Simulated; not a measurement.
Runs of the program on GaAs. The structure is orthorhombic, space group Imm2 (No. 44). Conventional cell: a = 4.956 Å, b = 5.263 Å, c = 2.970 Å, α = 90.00°, β = 90.00°, γ = 90.00°. As (site symmetry mm2) is surrounded by 4 Ga at 2.67 to 2.69 Å and 2 As at 2.97 Å. Ga (site symmetry mm2) is surrounded by 4 As at 2.67 to 2.69 Å and 2 Ga at 2.97 Å. Measurements of this composition are mostly on another form, of space group No. 216.

```csv
task,level,cell,k mesh,smearing,atoms under strain,gap on the mesh (eV),pressure (GPa),relaxed volume (Å³/atom),largest force (eV/Å)
single point,PBE,as given,10 × 10 × 10,gaussian 0.029 eV,-,none,-0.1,-,0.01
single point,PBE,as given,10 × 10 × 10,gaussian 0.03 eV,-,none,-0.1,-,0.01
relaxation of cell and atoms,BLYP+D3(BJ),relaxed,10 × 10 × 10,fermi-dirac 0.05 eV,-,none,0.0,18.92,-
elastic constants,LDA,as given,7 × 7 × 7,fermi-dirac 0.05 eV,relaxed,none,-5.5,-,-
relaxation of cell and atoms,BLYP+D4,relaxed,10 × 10 × 10,fermi-dirac 0.05 eV,-,none,0.0,(a),-
phonons,PBE,as given,7 × 7 × 7,fermi-dirac 0.05 eV,-,none,-,-,-
phonons,LDA,as given,7 × 7 × 7,fermi-dirac 0.05 eV,-,none,-,-,-
```

Alike in all rows: potentials or basis built-in PAW; no spin polarisation; cutoff (eV) 420.

Problem. Estimate the missing entries.

Solution. (a) 18.91.

Caveats: the PAW data sets come from PBE, with cores solved anew for the run's functional, which leaves a small shift of forces and pressure (some runs); the plane-wave basis is chosen anew once the cell has moved, so the energies of steps on either side of that aren't comparable (some runs); pairwise dispersion overbinds metals, which lowers pressure and volume (some runs); the cell is more than 3 GPa from zero pressure, which shifts response properties (some runs); elastic constants of metals need much finer meshes, so these are rough (some runs).

A k mesh can miss the band edges, and the runs leave out spin-orbit coupling on As, Ga.

A gap of «none» marks a metal or a gap under the smearing width.

Wall times: PBE single point (2 runs, 2 atoms), 7.7 to 11 s each; LDA phonon run, 21 s; PBE phonon run, 21 s; BLYP+D3(BJ) cell relaxation (2 atoms), 74 s; BLYP+D4 cell relaxation (2 atoms), 80 s; LDA elastic-constant run (2 atoms), 2.5 min. They ran on 2 threads of Arm Neoverse V1. Launch command: `dft run input.yaml --threads 2 --pin off --max-ram 5632MiB --backend cpu --events-out ev --progress --plain --runs-dir out`. The times give a sense of scale, and aren't a controlled comparison. The hosts were shared, so the times are rough. The program was a development build.
